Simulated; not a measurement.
Crystal: ZrPbO3.

```
CELL_PARAMETERS angstrom
4.13400 0.00000 0.00000
0.00000 2.94500 2.94850
0.00000 -2.94500 2.94850
ATOMIC_POSITIONS crystal
Pb 0.00000 0.00000 0.00000
Zr 0.50000 0.53100 0.53100
O 0.00000 0.52000 0.52000
O 0.50000 0.03800 0.51800
O 0.50000 0.51800 0.03800
```

Base run:

- Program: an electronic-structure code
- Functional: PBEsol
- Potentials or basis: built-in PAW
- Cutoff: 420 eV
- Density cutoff: 1680 eV
- k mesh: 7 × 7 × 7
- Occupations: fermi-dirac, width 0.05 eV
- Spin: no spin polarisation
- Hubbard terms: Zr d U = 3.5 eV

Its results: band gap on the k mesh 2.54 eV, indirect (least direct gap 2.65 eV); pressure 0.3 GPa; largest force 0.985 eV/Å.

The run is repeated on the same cell with these changes: hubbard terms from Zr d U = 3.5 eV to none; hubbard projectors from ortho-atomic (the default) to none. What comes out?

Band gap on the k mesh 2.59 eV, indirect (least direct gap 2.68 eV); pressure -1.5 GPa; largest force 0.936 eV/Å.

Caveats: the k mesh misses the band edges, so the gap on the mesh is wider than the one along the path; spin-orbit coupling is left out, which as a rule narrows the gap of such compounds by several tenths of an eV; the PAW data sets come from PBE, with cores solved anew for the run's functional, which leaves a small shift of forces and pressure.

Not every run made on this cell is shown here.

Wall times with 5 atoms in the input: PBEsol band structure, 20 s on one thread of Intel Xeon at 2.3 GHz; PBEsol+U band structure, 26 s on 2 threads of Arm Neoverse V1. Launch command of the longer: `dft run input.yaml --threads 2 --pin off --max-ram 5632MiB --backend cpu --events-out ev --progress --plain --runs-dir out`. This isn't a like-for-like benchmark. The hosts were shared, and the program was a development build.
